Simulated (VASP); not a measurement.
RbCl: single point with r2SCAN

Crystal: RbCl.

```
CELL_PARAMETERS angstrom
3.93597 0.00000 0.00000
0.00000 3.99501 0.00000
0.00000 0.00000 3.93597
ATOMIC_POSITIONS crystal
Rb 0.00000 0.00000 0.00000
Cl 0.50000 0.50000 0.50000
```

Measurements of this composition are mostly on another form, of space group No. 225.

The cell isn't the ideal one: strain +0.0150 x Voigt [0, 1, 0, 0, 0, 0], atoms carried along.

* Program: VASP 6.6.1
* Task: single point
* Functional: r2SCAN
* Potentials or basis: VASP PAW PBE potentials, release 64 (Rb_sv, Cl)
* Cutoff: 520 eV
* k mesh: 6 × 6 × 6
* Occupations: gaussian, width 0.05 eV
* Spin: no spin polarisation

The pressure is -0.4 GPa. The band gap on the k mesh is 5.66 eV, indirect (least direct gap 5.75 eV).

Stress tensor (GPa, compression positive):
```
-0.17  0.00  0.00
 0.00 -0.71  0.00
 0.00  0.00 -0.17
```

Levels at points of the mesh, in eV from the valence-band top:
```tsv
k point	band 4	band 5	band 6	band 7	band 8	band 9	band 10	band 11	band 12	band 13
(0.00, 0.00, 0.00)	-8.73	-8.73	-0.16	-0.09	-0.09	5.66	6.76	6.82	11.69	11.69
(0.50, 0.00, 0.00)	-8.67	-8.66	-1.49	-0.26	-0.18	8.15	8.83	8.99	10.47	11.36
(0.00, 0.50, 0.00)	-8.66	-8.66	-1.49	-0.20	-0.20	8.11	8.72	8.96	10.51	11.51
(0.50, 0.50, 0.00)	-9.13	-8.62	-0.87	-0.84	0.00	6.81	7.65	9.58	9.65	12.50
(0.50, 0.00, 0.50)	-9.17	-8.62	-0.86	-0.86	-0.06	6.85	7.51	9.46	9.46	12.61
(0.50, 0.50, 0.50)	-9.06	-9.01	-1.22	-1.22	-1.20	10.25	10.34	10.34	10.35	10.51
```

Run time: 72 s on 1 thread of AMD EPYC 9R45 (Zen 5) (shared host), peak memory 0.15 GiB.

Caveat: the PAW data sets were made with another functional, which shifts forces and pressure a little. A k mesh can miss the band edges.
